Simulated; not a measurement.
The system is InSe.

```xyz
4
Lattice="2.0000 1.1547 8.4400 -2.0000 1.1547 8.4400 0.0000 -2.3094 8.4400" Properties=species:S:1:pos:R:3 pbc="T T T"
In    0.0000    0.0000   22.4994
In    0.0000    0.0000    0.0000
Se    0.0000    0.0000    4.3525
Se    0.0000    0.0000    9.7102
```

| Item | Value |
| --- | --- |
| Program | unnamed code |
| Task | relaxation of cell and atoms |
| Functional | rPW86-PBE |
| Potentials or basis | built-in PAW |
| Cutoff | 420 eV (not typed: the program's choice for these potentials) |
| k mesh | 8 × 8 × 8 |
| Occupations | fermi-dirac, width 0.05 eV |
| Spin | no spin polarisation |

At the start: volume 29.24 Å³/atom.

**Question.** Where does the relaxation end?

**Answer.** It ends after 8 steps and the volume is 33.79 Å³/atom (+15.6 %); space group R3m (No. 160, to 0.05 Å).

The path:
```
step  energy change (eV)  largest force (eV/Å)  volume (Å³)
   1              0.0000                0.5035       116.95
   2             -0.1816                0.3199       132.31
   3             -0.1832                0.2172       136.64
   4             -0.2018                0.0263       134.11
   5             -0.2027                0.0045       133.95
   6             -0.2030                0.0049       134.47
   7             -0.2031                0.0007       135.17
   8             -0.2055                0.0013       135.17
```

Final structure:
```
In Se
1.0
     2.08920    1.20620    8.93970
    -2.08920    1.20620    8.93970
     0.00000   -2.41240    8.93970
In Se
2 2
Direct
  0.89083 0.89083 0.89083
  0.99784 0.99784 0.99784
  0.17698 0.17698 0.17698
  0.37835 0.37835 0.37835
```

Caveat: the volume moved by over 15 %; the plane-wave basis is chosen anew once the cell has moved, so the energies of steps on either side of that aren't comparable; the volume moved by +16 % from the deposited cell, more than functionals usually miss; the PAW data sets come from PBE, with cores solved anew for the run's functional, which leaves a small shift of forces and pressure.

Cost: the rPW86-PBE cell relaxation behind this (4 atoms in its input) took 48 s of wall time on 2 threads of Intel Xeon Platinum 8581C (Emerald Rapids), with a peak memory of 0.61 GiB. Command: `dft run input.yaml --threads 2 --pin off --max-ram 5120MiB --backend cpu --events-out ev --progress --plain --runs-dir out`. The host was shared, so the time is rough. The program was a development build.
